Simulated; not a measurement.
Crystal: MgAu.

```
Au Mg
1.0
     3.25900    0.00000    0.00000
     0.00000    3.25900    0.00000
     0.00000    0.00000    3.25900
Au Mg
1 1
Direct
  0.00000 0.00000 0.00000
  0.50000 0.50000 0.50000
```

Program: an electronic-structure code. Alike in all runs: task band structure; cell as given; smearing fermi-dirac 0.05 eV; basis error allowed 0.001 eV/atom.

Q: Order these runs on this cell by their pressure, lowest first.
A. level PBEsol; potentials or basis all-electron LAPW, relativistic spinors; spin SOC, no magnetisation; k mesh 6 × 6 × 6; cutoff (eV) 206
B. level LDA; potentials or basis all-electron LAPW, scalar-relativistic; spin off; k mesh 8 × 8 × 8; cutoff (eV) 207
C. level PBEsol; potentials or basis all-electron LAPW, non-relativistic; spin off; k mesh 8 × 8 × 8; cutoff (eV) 207

A: B (-3.1 GPa), A (-0.4 GPa), C (12.0 GPa).

Caveats: the k mesh is thin for a metal, which can move the energy by tens of meV per atom (some runs); relativity is left out, which matters for the heavier elements (some runs).

Not every run made on this cell is shown here.

Time and hardware: 3 timed runs behind this (inputs of 2 atoms) took 9.1 s to 2.6 min of wall time each, on one thread of various AMD EPYC and Arm Neoverse processors. The hosts were shared with other jobs. The program was a development build.
